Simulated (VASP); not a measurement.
The system is SmS.

```
Sm S
1.0
     0.00000    2.94000    2.94000
     2.94000    0.00000    2.94000
     2.94000    2.94000    0.00000
Sm S
1 1
Cartesian
  2.9400 2.9400 2.9400
  0.0000 0.0000 0.0000
```

```yaml
Program: VASP 6.6.1
Task: single point
Functional: PBEsol
Potentials_or_basis: VASP PAW PBE potentials, release 64 (Sm, S)
Cutoff: 520 eV
k_mesh: 8 × 8 × 8
Occupations: fermi-dirac, width 0.05 eV
Spin: collinear spin, ferromagnetic start
Starting_moments: "[5.0, 0.0] μB"
```

On this cell: pressure -5.2 GPa; largest force zero by symmetry; net moment 5.92 μB per cell; site moments Sm +5.52; S -0.08 μB; band gap on the k mesh none (metal or under the smearing width).

The same run follows on a disturbed copy (atoms moved at random, drawn with an rms of 0.05 Å):

```
Sm S
1.0
     0.00000    2.94000    2.94000
     2.94000    0.00000    2.94000
     2.94000    2.94000    0.00000
Sm S
1 1
Direct
  0.49656 0.50631 0.50209
  0.98725 0.00209 0.00459
```

What changes?

The energy (extrapolated to zero smearing) moves by +1.8 meV/atom; pressure -5.1 GPa; largest force 0.162 eV/Å; net moment 5.92 μB per cell; site moments Sm +5.52; S -0.08 μB; band gap on the k mesh none (metal or under the smearing width).

Forces in eV/Å, atoms in the order of the input:
```
Sm  -0.018 -0.072 -0.144
S    0.018  0.072  0.144
```

Stress tensor (GPa, compression positive):
```
-5.18  0.00  0.00
 0.00 -5.13  0.00
 0.00  0.00 -5.05
```

Caveats: the magnetic or orbital state may not be the lowest; the PAW data sets were made with another functional, which shifts forces and pressure a little; spin-orbit coupling is left out, which moves the levels of the heavy elements; without U or exact exchange the f levels are misplaced, which can close gaps and shift moments and volumes.

Run times: of two timed runs behind this (PBEsol single point; inputs of 2 atoms), the shorter took 2 min of wall time and the longer 17 min, on one MPI rank of Intel Xeon Platinum 8488C (Sapphire Rapids). Launch command: `mpirun -np 1 vasp_std > vasp.out`. The hosts were shared, so the times are rough.
